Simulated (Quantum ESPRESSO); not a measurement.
Slab: Ir3Rh2, a slab with vacuum.

```
CELL_PARAMETERS angstrom
2.70885 0.00000 0.00000
-1.35443 2.34593 0.00000
0.00000 0.00000 23.83598
ATOMIC_POSITIONS crystal
Ir 0.66667 0.33333 0.31465
Rh 0.00000 0.00000 0.40733
Ir 0.33333 0.66667 0.50000
Rh 0.66667 0.33333 0.59267
Ir 0.00000 0.00000 0.68535
```

A sound run:

```yaml
Program: Quantum ESPRESSO 7.5
Task: work function
Functional: PBE
Potentials_or_basis: PseudoDojo 0.4.1 SR PBE standard
Cutoff: 1197 eV
Density_cutoff: 4789 eV
k_mesh: 11 × 11 × 1
Occupations: fermi-dirac, width 0.05 eV
Spin: no spin polarisation
```

It gives largest force 0.251 eV/Å; band gap on the k mesh none (metal or under the smearing width).

Task: What do these careless settings give instead: cutoff 476 eV in place of 1197 eV; density cutoff 1918 eV in place of 4789 eV?

Result: Largest force 0.365 eV/Å; band gap on the k mesh none (metal or under the smearing width). The run converged, but these numbers show the error of the settings and aren't properties of the slab.

Cost: of two timed runs behind this, the shorter took 58 s of wall time and the longer 3.4 min, on 2 MPI ranks of Arm Neoverse V2. The hosts were shared with other jobs, which can slow a run.
